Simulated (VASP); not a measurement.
**LuAs: band structure with MS2**

LuAs:

```
CELL_PARAMETERS angstrom
0.00000 2.83819 2.83819
2.83819 0.00000 2.83819
2.83819 2.83819 0.00000
ATOMIC_POSITIONS crystal
Lu 0.50000 0.50000 0.50000
As 0.00000 0.00000 0.00000
```

The cell is a database's computed one.

```json
{
 "Program": "VASP 6.6.1",
 "Task": "band structure",
 "Functional": "MS2",
 "Potentials or basis": "VASP PAW PBE potentials, release 64 (Lu, As)",
 "Cutoff": "520 eV",
 "k mesh": "8 × 8 × 8",
 "Occupations": "fermi-dirac, width 0.05 eV",
 "Spin": "no spin polarisation",
 "Further INCAR settings": "ALGO = Normal; EDIFF = 1e-06"
}
```

```yaml
Pressure: -2.4 GPa
Band_gap_along_the_path: none (metal or under the smearing width)
```

Levels at the corners of the path, in eV from the Fermi level:
```csv
point,band 12,band 13,band 14,band 15,band 16,band 17,band 18,band 19
Γ,-4.64,0.70,0.70,0.70,1.71,1.71,1.71,2.65
X,-4.65,-3.28,-0.82,-0.82,-0.36,3.06,3.84,5.31
X,-4.65,-3.28,-0.82,-0.82,-0.36,3.06,3.84,5.31
W,-4.63,-2.74,-2.74,-2.68,3.24,3.24,3.55,5.33
W,-4.63,-2.74,-2.74,-2.68,3.24,3.24,3.55,5.33
K,-4.64,-3.16,-3.04,-1.50,1.45,4.51,4.69,5.12
K,-4.64,-3.16,-3.04,-1.50,1.45,4.51,4.69,5.12
Γ,-4.64,0.70,0.70,0.70,1.71,1.71,1.71,2.65
Γ,-4.64,0.70,0.70,0.70,1.71,1.71,1.71,2.65
L,-4.63,-4.62,-2.06,-2.06,4.01,4.42,4.42,4.44
L,-4.63,-4.62,-2.06,-2.06,4.01,4.42,4.42,4.44
U,-4.64,-3.16,-3.04,-1.50,1.45,4.51,4.69,5.12
U,-4.64,-3.16,-3.04,-1.50,1.45,4.51,4.69,5.12
W,-4.63,-2.74,-2.74,-2.68,3.24,3.24,3.55,5.33
W,-4.63,-2.74,-2.74,-2.68,3.24,3.24,3.55,5.32
L,-4.63,-4.62,-2.06,-2.06,4.01,4.42,4.42,4.44
L,-4.63,-4.62,-2.06,-2.06,4.01,4.42,4.42,4.44
K,-4.64,-3.16,-3.04,-1.50,1.45,4.51,4.69,5.12
U,-4.64,-3.16,-3.04,-1.50,1.45,4.51,4.69,5.12
X,-4.65,-3.28,-0.82,-0.82,-0.36,3.06,3.84,5.31
```

It took 13 min on 1 thread of Intel(R) Xeon(R) Platinum 8375C CPU @ 2.90GHz (Ice Lake), with other jobs on the host, peak memory 0.19 GiB.

Caveat: the PAW data sets were made with another functional, which shifts forces and pressure a little; spin-orbit coupling is left out, which moves the levels of the heavy elements.
